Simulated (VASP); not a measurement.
# HoP (Fm-3m) in VASP: equation of state

Aim: energy against volume of HoP in PBE, for its equilibrium volume and stiffness.

All numbers are computed with VASP 6.6.1; they aren't measurements. Logs are shortened: lines on timing, memory, paths and dates and some standing lists are left out, and cuts for length are marked.

## (1) The structure

Symmetry: Fm-3m, No. 225, cubic system. Conventional cell: a = 5.620 Å, b = 5.620 Å, c = 5.620 Å, α = 90.00°, β = 90.00°, γ = 90.00°. Ho (site symmetry m-3m) is surrounded by 6 P at 2.81 Å. P (site symmetry m-3m) has 6 Ho at 2.81 Å as nearest neighbours.

## (2) Equation of state, PBE, collinear spin, ferromagnetic start, 20.86 Å³/atom (volume scaled by 0.94)

Input file INCAR:

```
SYSTEM = HoP
PREC = Accurate
ENCUT = 520
EDIFF = 1E-7
ISMEAR = -1
SIGMA = 0.05
LREAL = .FALSE.
LASPH = .TRUE.
NELM = 150
ALGO = Normal
ISIF = 2
LWAVE = .FALSE.
LCHARG = .FALSE.
ISPIN = 2
MAGMOM = 4 0
LORBIT = 11
LMAXMIX = 6
GGA = PE
NBANDS = 24
```

Input file KPOINTS:

```
regular mesh
0
G
  8 8 8
  0 0 0
```

Input file POSCAR:

```
HoP
1.0
    0.0000000000      2.7526369655      2.7526369655
    2.7526369655      0.0000000000      2.7526369655
    2.7526369655      2.7526369655      0.0000000000
Ho P
1 1
Direct
    0.0000000000      0.0000000000      0.0000000000
    0.5000000000      0.5000000000      0.5000000000
```

Potentials or basis: VASP PAW PBE potentials, release 64 (Ho, P).

Launch:

```
cat potpaw_PBE.64/Ho/POTCAR potpaw_PBE.64/P/POTCAR > POTCAR
mpirun -np 1 vasp_std > vasp.out
```

OUTCAR:

```text
SYSTEM = HoP
   PREC = Accurate
   ENCUT = 520
   EDIFF = 1E-7
   ISMEAR = -1
   LREAL = .FALSE.
   LASPH = .TRUE.
   NELM = 150
   ISIF = 2
   ISPIN = 2
   LORBIT = 11
   GGA = PE

 Found     29 irreducible k-points:

 Following reciprocal coordinates:
            Coordinates               Weight
  0.000000  0.000000  0.000000      1.000000
  0.125000  0.000000  0.000000      8.000000
  0.250000  0.000000  0.000000      8.000000
  0.375000  0.000000  0.000000      8.000000
  0.500000  0.000000  0.000000      4.000000
  0.125000  0.125000  0.000000      6.000000
   k-points           NKPTS =     29   k-points in BZ     NKDIM =     29   number of bands    NBANDS=     24
   number of dos      NEDOS =    301   number of ions     NIONS =      2
   total plane-waves  NPLWV =  27000
   dimension x,y,z NGX =    30 NGY =   30 NGZ =   30
   dimension x,y,z NGXF=    60 NGYF=   60 NGZF=   60
   ions per type =               1   1
   NGX,Y,Z   is equivalent  to a cutoff of  12.81, 12.81, 12.81 a.u.
   NGXF,Y,Z  is equivalent  to a cutoff of  25.62, 25.62, 25.62 a.u.
 SYSTEM =  HoP
   PREC   = accura    normal or accurate (medium, high low for compatibility)
   ISTART =      0    job   : 0-new  1-cont  2-samecut
   ICHARG =      2    charge: 1-file 2-atom 10-const
   ISPIN  =      2    spin polarized calculation?
   LNONCOLLINEAR =      F non collinear calculations
   LSORBIT =      F    spin-orbit coupling
   LASPH  =      T    aspherical Exc in radial PAW
   ENCUT  =  520.0 eV  38.22 Ry    6.18 a.u.   7.24  7.24  7.24*2*pi/ulx,y,z
   NELM   =    150;   NELMIN=  2; NELMDL= -5     # of ELM steps
   EDIFF  = 0.1E-06   stopping-criterion for ELM
   LREAL  =      F    real-space projection
   EDIFFG = 0.1E-05   stopping-criterion for IOM
   NSW    =      0    number of steps for IOM
   IBRION =     -1    ionic relax: 0-MD 1-quasi-New 2-CG
   NFREE  =      0    steps in history (QN), initial steepest desc. (CG)
   ISIF   =      2    stress and relaxation
   ISYM   =      2    0-nonsym 1-usesym 2-fastsym
   POTIM  = 0.5000    time-step for ionic-motion
   TEBEG  =    0.0;   TEEND  =   0.0 temperature during run
   PSTRESS=    0.0 pullay stress
   NELECT =      26.0000    total number of electrons
   NUPDOWN=      -1.0000    fix difference up-down
   EMIN   =  10.00;   EMAX   =-10.00  energy-range for DOS
   EFERMI =   0.00;   METHOD = LEGACY
   ISMEAR =    -1;   SIGMA  =   0.05  broadening in eV -4-tet -1-fermi 0-gaus
   EFERMI_NEDOS =   21; number of points for ismear=-14 and -15
   IALGO  =     38    algorithm
   IMIX   =      4    mixing-type and parameters
     AMIX     =   0.40;   BMIX     =  1.00
     AMIX_MAG =   1.60;   BMIX_MAG =  1.00
  volume/ion in A,a.u.               =      20.86       140.75
  Fermi-wavevector in a.u.,A,eV,Ry     =   1.398429  2.642647 26.607594  1.955603
  Thomas-Fermi vector in A             =   2.521588
   LORBIT       =     11    0 simple, 1 ext, 2 COOP (PROOUT), +10 PAW based schemes
   GGA     = PE    functional components
   LHFCALC =     F    Hartree Fock is set to
   AEXX    =    0.0000 exact exchange contribution
   IVDW    =     0    specifies the selected vdW correction
   LEPSILON=     F    determine dielectric tensor
   LRPA    =     F    only Hartree local field effects (RPA)
 spin polarized calculation
  energy-cutoff  :      520.00
  volume of cell :       41.71
 maximum number of plane-waves:      1158
 NGX is ok and might be reduce to    30
   NGX = 15   NGY = 15   NGZ = 15

 number of electron      25.9999991 magnetization       3.8519607

 Free energy of the ion-electron system (eV)
  ---------------------------------------------------
  ext. energy  EPLUGINS =         0.00000000
  ---------------------------------------------------
  free energy    TOTEN  =       -14.68815248 eV

  energy without entropy =      -14.63610919  energy(sigma->0) =      -14.66213084

 E-fermi :   4.1216     XC(G=0): -10.9021

 val. band max:        4.1115865035   @ k =   0.5000   0.5000   0.0000
 cond. band min:       4.1306894461   @ k =   0.5000   0.3750   0.1250
 fundamental gap:      0.0191029426
 Fermi energy:         4.1216402339

 spin component 1

 k-point     1 :       0.0000    0.0000    0.0000
  band No.  band energies     occupation
      1     -43.4719      1.00000
      2     -18.2368      1.00000
      3     -18.2368      1.00000
      4     -18.2368      1.00000
      5      -6.4182      1.00000
      6       0.9954      1.00000
[... 16 lines left out ...]
     23      19.7594      0.00000
     24      19.7594      0.00000

 k-point     2 :       0.1250    0.0000    0.0000
  band No.  band energies     occupation
      1     -43.4697      1.00000
      2     -18.2914      1.00000
      3     -18.2419      1.00000
      4     -18.2418      1.00000
      5      -6.1825      1.00000
      6       0.9847      1.00000
[... 16 lines left out ...]
     23      18.0653      0.00000
     24      18.7448      0.00000

 k-point     3 :       0.2500    0.0000    0.0000
  band No.  band energies     occupation
      1     -43.4644      1.00000
      2     -18.4192      1.00000
      3     -18.2540      1.00000
      4     -18.2540      1.00000
      5      -5.5527      1.00000
      6       0.9612      1.00000
[... 16 lines left out ...]
     23      16.5181      0.00000
     24      16.5181      0.00000

 k-point     4 :       0.3750    0.0000    0.0000
  band No.  band energies     occupation
      1     -43.4591      1.00000
      2     -18.5421      1.00000
      3     -18.2660      1.00000
      4     -18.2660      1.00000
      5      -4.7715      1.00000
      6       0.3131      1.00000
[... 16 lines left out ...]
     23      14.4218      0.00000
     24      15.9135      0.00000

 k-point     5 :       0.5000    0.0000    0.0000
  band No.  band energies     occupation
      1     -43.4569      1.00000
      2     -18.5916      1.00000
      3     -18.2710      1.00000
      4     -18.2710      1.00000
      5      -4.3567      1.00000
      6      -0.2476      1.00000
[... 16 lines left out ...]
     23      14.4857      0.00000
     24      17.1430      0.00000

 k-point     6 :       0.1250    0.1250    0.0000
  band No.  band energies     occupation
      1     -43.4690      1.00000
      2     -18.2882      1.00000
      3     -18.2536      1.00000
      4     -18.2536      1.00000
      5      -6.1197      1.00000
      6       0.9843      1.00000
[... 16 lines left out ...]
     23      17.9262      0.00000
     24      17.9262      0.00000

 [... further k-points ...]

 spin component 2

 k-point     1 :       0.0000    0.0000    0.0000
  band No.  band energies     occupation
      1     -41.8090      1.00000
      2     -17.0563      1.00000
      3     -17.0563      1.00000
      4     -17.0563      1.00000
      5      -6.3170      1.00000
      6       3.3986      1.00000
[... 16 lines left out ...]
     23      20.1708      0.00000
     24      20.1708      0.00000

 k-point     2 :       0.1250    0.0000    0.0000
  band No.  band energies     occupation
      1     -41.8064      1.00000
      2     -17.1213      1.00000
      3     -17.0619      1.00000
      4     -17.0618      1.00000
      5      -6.0729      1.00000
      6       3.0646      1.00000
[... 16 lines left out ...]
     23      18.4335      0.00000
     24      19.1388      0.00000

 k-point     3 :       0.2500    0.0000    0.0000
  band No.  band energies     occupation
      1     -41.8002      1.00000
      2     -17.2724      1.00000
      3     -17.0753      1.00000
      4     -17.0753      1.00000
      5      -5.4247      1.00000
      6       1.8455      1.00000
[... 16 lines left out ...]
     23      16.8950      0.00000
     24      16.8950      0.00000

 k-point     4 :       0.3750    0.0000    0.0000
  band No.  band energies     occupation
      1     -41.7939      1.00000
      2     -17.4163      1.00000
      3     -17.0887      1.00000
      4     -17.0887      1.00000
      5      -4.6276      1.00000
      6       0.5105      1.00000
[... 16 lines left out ...]
     23      14.7900      0.00000
     24      16.1819      0.00000

 k-point     5 :       0.5000    0.0000    0.0000
  band No.  band energies     occupation
      1     -41.7913      1.00000
      2     -17.4740      1.00000
      3     -17.0943      1.00000
      4     -17.0942      1.00000
      5      -4.2060      1.00000
      6      -0.0961      1.00000
[... 16 lines left out ...]
     23      14.9608      0.00000
     24      17.3261      0.00000

 k-point     6 :       0.1250    0.1250    0.0000
  band No.  band energies     occupation
      1     -41.8055      1.00000
      2     -17.1177      1.00000
      3     -17.0756      1.00000
      4     -17.0756      1.00000
      5      -6.0086      1.00000
      6       2.7886      1.00000
[... 16 lines left out ...]
     23      18.2982      0.00000
     24      18.2982      0.00000

 [... further k-points ...]

------------------------ aborting loop because EDIFF is reached ----------------------------------------

  FORCE on cell =-STRESS in cart. coord.  units (eV):
  Direction    XX          YY          ZZ          XY          YZ          ZX
  --------------------------------------------------------------------------------------
  -------------------------------------------------------------------------------------
  Total        1.9216584      1.9216584      1.9216584      0.0000000      0.0000000      0.0000000
  in kB       73.8091071     73.8091071     73.8091071      0.0000000      0.0000000      0.0000000
  external PRESSURE =      73.8091071 kB  Pullay stress =       0.0000000 kB

 VOLUME and BASIS-vectors are now :
 -----------------------------------------------------------------------------
  energy-cutoff  :      520.00
  volume of cell :       41.71
      direct lattice vectors                 reciprocal lattice vectors
     0.000000000  2.752636965  2.752636965    -0.181644004  0.181644004  0.181644004
     2.752636965  0.000000000  2.752636965     0.181644004 -0.181644004  0.181644004
     2.752636965  2.752636965  0.000000000     0.181644004  0.181644004 -0.181644004

 POSITION                                       TOTAL-FORCE (eV/Angst)
 -----------------------------------------------------------------------------------
      0.00000      0.00000      0.00000         0.000000      0.000000      0.000000
      2.75264      2.75264      2.75264         0.000000      0.000000      0.000000
 -----------------------------------------------------------------------------------
    total drift:                               -0.000000      0.000000      0.000000

  FREE ENERGIE OF THE ION-ELECTRON SYSTEM (eV)
  ---------------------------------------------------
  free  energy   TOTEN  =       -14.6881524816 eV

  energy  without entropy=      -14.6361091900  energy(sigma->0) =      -14.66213084

 total charge

# of ion       s       p       d       f       tot
--------------------------------------------------
    1        2.067   5.770   0.544  10.141  18.522
    2        1.038   1.563   0.000   0.000   2.601
--------------------------------------------------
tot          3.105   7.333   0.544  10.141  21.123

 magnetization (x)

# of ion       s       p       d       f       tot
--------------------------------------------------
    1        0.002  -0.025   0.043   3.683   3.703
    2       -0.002   0.020   0.000   0.000   0.019
--------------------------------------------------
tot          0.001  -0.005   0.043   3.683   3.721
```

It took 7.1 min on 1 thread of Intel Xeon Platinum 8375C at 2.90GHz (Ice Lake), shared host; peak memory 0.23 GiB.

What came out:

* Free energy: -14.6882 eV
* Pressure: 7.4 GPa
* Band gap on the k mesh: none (metal or under the smearing width)
* Net moment: 3.85 μB per cell
* Site moments: Ho +3.70; P +0.02 μB
* Valence electrons inside the program's atomic spheres: Ho 18.52; P 2.60

Caveat: the magnetic or orbital state may not be the lowest; spin-orbit coupling is left out, which moves the levels of the heavy elements; without U or exact exchange the f levels are misplaced, which can shift volumes.

(Continued in part 2 of 2.)
